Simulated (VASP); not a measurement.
## NbSnS2 under changes of volume

One of the cells (21.192 Å³/atom); the others are scaled copies at fixed shape and fractional positions:

```
Sn Nb S
1.0
     3.34601    0.00000    0.00000
    -1.67301    2.89773    0.00000
     0.00000    0.00000   17.48504
Sn Nb S
2 2 4
Direct
  0.00000 0.00000 0.50000
  0.00000 0.00000 0.00000
  0.66667 0.33333 0.75000
  0.33333 0.66667 0.25000
  0.00000 0.00000 0.84000
  0.00000 0.00000 0.34000
  0.00000 0.00000 0.66000
  0.00000 0.00000 0.16000
```

```yaml
Program: VASP 6.6.1
Functional: PBE
Potentials_or_basis: VASP PAW PBE potentials, release 64 (Sn_d, Nb_sv, S)
Cutoff: 520 eV
k_mesh: 9 × 9 × 2
Occupations: fermi-dirac, width 0.05 eV
Spin: no spin polarisation
```

| volume (Å³/atom) | energy over the lowest point (meV/atom) | pressure (GPa) | largest force (eV/Å) |
| --- | --- | --- | --- |
| 19.529 | ? | ? | ? |
| 19.945 | 22.43 | 6.4 | 0.328 |
| 20.361 | 9.04 | 3.9 | 0.094 |
| 21.192 | 0.00 | -0.3 | 0.329 |
| 21.607 | 3.11 | -2.1 | 0.520 |
| 22.023 | 10.63 | -3.7 | 0.698 |

Problem. What does the run at 19.529 Å³/atom give?

Solution. Energy over the lowest point 42.71 meV/atom; pressure 9.2 GPa; largest force 0.579 eV/Å.

Worked out: A Birch-Murnaghan fit of order 3 (a polynomial in V^(-2/3)) to the other rows has its minimum at 21.13 Å³/atom with B0 = V·E''(V) = 98 GPa and B' = 4.6 at fixed shape and positions, which overstates the stiffness. It gives 42.67 meV/atom at 19.529 Å³/atom, against the run's 42.71, and -dE/dV = 9.2 GPa, against 9.2.

Energies are extrapolated to zero smearing.

Cost: 6 timed runs behind this (PBE equation of state; inputs of 8 atoms) took 2.9 to 4.6 min of wall time each (median 3.8 min), on one MPI rank of Intel Xeon Platinum 8559C (Emerald Rapids). Launch command: `mpirun -np 1 vasp_std > vasp.out`. The hosts were shared, so the times are rough.
